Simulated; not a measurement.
Take a crystal in which Pb has been replaced by Ge on all its sites, with the cell rescaled by a rough guess (in some cases also distorted within its space group) and nothing relaxed:

```
Sn Ge
1.0
     3.27532    0.00000    0.00000
     1.62952    2.85226    0.00000
     0.00238    0.01867    5.37020
Sn Ge
1 1
Direct
  0.66654 0.66857 0.74988
  0.33346 0.33143 0.25012
```

All numbers below come from DFT PBE, scalar-relativistic, plane waves, PAW.

Plane waves to 420 eV, a k mesh through Γ of 14×14×8 on the computed 2-atom cell and Gaussian smearing (0.10 eV); no spin polarisation.

Question: What pressure does the cell carry?

Answer: The pressure is -2.6 GPa (positive in compression), so the cell would contract.

Question: Is it a metal on this mesh?

Answer: Yes, a band crosses the Fermi level.

Question: What is its energy against the elements in their standard states?

Answer: +0.264 eV/atom at this unrelaxed geometry, with the elements in the same functional.

Cost: 3 timed runs behind this (inputs of 2 atoms) took 1.4 to 74 s of wall time each, on one thread (processor not recorded). For example: PBE single point, 74 s. The program was a development build.
